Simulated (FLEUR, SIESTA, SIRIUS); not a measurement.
## Programs and potentials compared: the bulk modulus of 8 crystals

The same calculation (PBEsol, Γ-centred k mesh with a spacing near 0.25 Å⁻¹, Fermi-Dirac smearing of 0.05 eV, no spin-orbit coupling) was run on each cell with:

- A: FLEUR, all-electron
- B: SIESTA, PseudoDojo 0.4 standard (PBEsol files), converted to PSML, in atomic orbitals (DZP)
- C: SIRIUS, all-electron FP-LAPW

Moduli come from Birch-Murnaghan fits over scaled cells with fixed shape and fractions, which off cubic symmetry can lie above the relaxed values. Among the elements in a form other than the usual one at room conditions: Si. Not every cell is the stable form of its formula. Spin polarisation and spin-orbit coupling are off unless named.

```csv
crystal,A (GPa),B (GPa),C (GPa)
LaP (Fm-3m),76.86,77.25,76.88
Mo (Im-3m),282.75,285.79,281.97
"Zr (P6_3/mmc, 2 atoms)",99.71,100.18,99.38
"Sn (I4_1/amd, 2 atoms)",55.86,54.18,57.49
LiF (Fm-3m),75.07,72.39,72.36
"Si (P6_3/mmc, 4 atoms)",93.60,91.53,93.58
GaP (F-43m),84.95,84.89,85.24
SnSe (Fm-3m),55.98,57.43,56.52
```

Against the mean of the all-electron results, the mean absolute deviation is B 1.64 %. The largest single deviation is -4.40 %, for Sn in B. The figures use the values as printed. The all-electron reference has errors of its own basis, so a deviation may be partly its. Meshes of this size aren't converged for metals, which the comparison doesn't need. The functional is the same throughout, so these differences measure potentials, basis sets and numerical settings.

Wall-clock times, where recorded: PBEsol equation of state in SIESTA (8 runs), 3.8 to 14 min each. They ran on one thread of various Arm Neoverse and Intel Xeon processors. Each time covers all that its run computed. The hosts were shared with other jobs, which can slow a run.
